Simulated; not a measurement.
# RbLaSiC4N8: the band gap up the ladder of functionals

An exercise on one series of results from a longer session: the logs are not shown, and one member is left open.

Program: an electronic-structure code. PAW datasets, plane waves. Calculated at 0 K for a non-magnetic cell.

**The structure to begin with**

The cell was relaxed beforehand with r2SCAN.

The symmetry is I-4 (No. 82, tetragonal); conventional cell a = 8.516 Å, c = 6.865 Å, 16.60 Å³ an atom. Rb has 12 N at 3.38–3.77 Å and 8 C at 3.38–3.81 Å; La has 8 N at 2.54–2.69 Å; Si has 4 N at 1.71 Å; C has 2 N at 1.18–1.27 Å; N has 1 C at 1.18 Å.

As a file:

Space group I-4 (No. 82). a = 8.516 Å, b = 8.516 Å, c = 6.865 Å, α = 90.00°, β = 90.00°, γ = 90.00°
| atom | site | symmetry | x | y | z |
| --- | --- | --- | --- | --- | --- |
| Rb | 2b | -4.. | 0.0000 | 0.0000 | 0.5000 |
| La | 2d | -4.. | 0.0000 | 0.5000 | 0.7500 |
| Si | 2c | -4.. | 0.0000 | 0.5000 | 0.2500 |
| C | 8g | 1 | 0.7758 | 0.6895 | 0.3680 |
| N | 8g | 1 | 0.7554 | 0.3435 | 0.6662 |
| N | 8g | 1 | 0.8779 | 0.4043 | 0.0911 |

The first run:

Input file input.yaml:

```yaml
crystal:
  lattice:
    - [-4.2581597289, 4.2581597289, 3.4325393915]
    - [4.2581597289, -4.2581597289, 3.4325393915]
    - [4.2581597289, 4.2581597289, -3.4325393915]
  atoms:
    - { symbol: Rb, position: [0.5, 0.5, 0.0] }
    - { symbol: La, position: [0.75, 0.25, 0.5] }
    - { symbol: Si, position: [0.25, 0.75, 0.5] }
    - { symbol: C, position: [0.9424549301, 0.4077717423, 0.0862608871] }
    - { symbol: C, position: [0.5922282577, 0.6784891448, 0.5346831878] }
    - { symbol: C, position: [0.1438059569, 0.0575450699, 0.4653168122] }
    - { symbol: C, position: [0.3215108552, 0.8561940431, 0.9137391129] }
    - { symbol: "N", position: [0.990309577, 0.0891845469, 0.4118314102] }
    - { symbol: "N", position: [0.5046015827, 0.7867342912, 0.4736131224] }
    - { symbol: "N", position: [0.2132657088, 0.6868788312, 0.7178672915] }
    - { symbol: "N", position: [0.9690115397, 0.4953984173, 0.2821327085] }
    - { symbol: "N", position: [0.4215218332, 0.009690423, 0.0988749699] }
    - { symbol: "N", position: [0.9108154531, 0.3226468634, 0.9011250301] }
    - { symbol: "N", position: [0.3131211688, 0.0309884603, 0.5263868776] }
    - { symbol: "N", position: [0.6773531366, 0.5784781668, 0.5881685898] }
kpoints:
  mp_grid: { grid: [6, 6, 6] }
  band_path:
    path:
      - [[0.0, 0.0, 0.0], [-0.5, 0.5, -2.180613234147e-18], [-0.5, 0.5, 0.5], [0.0, 0.0, 0.0], [-0.4124527889882, -0.4124527889882, 0.4124527889882]]
      - [[-0.5875472110118, 0.4124527889882, 0.5875472110118], [-0.5, 0.5, 0.5]]
      - [[-0.5, 0.5, -2.180613234147e-18], [-0.75, 0.25, 0.25], [-0.5, -9.926413815625e-19, 0.5], [0.0, 0.0, 0.0]]
    npoints: 10
hamiltonian:
  xc: pbe
scf:
  occupations: { method: fermi_dirac, width: 0.02 }
  n_extra_bands: 7
output:
  forces: true
  stress: true
  eigenvalues: true
```

Steps of the session up to this table: PBE bands along the symmetry lines; r2SCAN; Single point with HSE06; PBE+SOC; PBE0 at the same geometry.

One of the session's tables, all rows but one given; the rest of the session is left out.

| level | gap (eV) |
| --- | --- |
| PBE | ? |
| r2SCAN | 4.65 |
| HSE06 | 5.63 |
| PBE+SOC | 4.07 |
| PBE0 | 6.38 |

**Question.** Estimate the row for PBE.

The run gave: gap (eV): 4.10. In the column «gap (eV)» it lies between PBE+SOC (4.07) and r2SCAN (4.65).

Meshes: PBE 6×6×6, r2SCAN 6×6×6, HSE06 4×4×4, PBE+SOC 6×6×6, PBE0 4×4×4

What this shows: The gap runs from 4.07 eV (PBE+SOC) to 6.38 eV (PBE0). PBE reaches 73 % of the HSE06 value, and r2SCAN 83 %. PBE0 lies 0.75 eV above HSE06, which differs from it by screening the long-range exchange.

Limits of these values: Warnings in the runs' records: stress scf threshold loose, stress exchange threshold loose.

Time and hardware: 5 timed runs behind this (inputs of 15 atoms) took 16 s to 3.4 min of wall time each (median 40 s), on one NVIDIA H100 GPU, with 2 threads of AMD EPYC 7R13 (Zen 3). Of these: r2SCAN single point, 16 s; PBE band structure, 31 s; PBE0 single point, 2.6 min; HSE06 single point, 3.4 min. Each time covers all that its run computed. The hosts were shared, so the times are rough. The program was a development build.
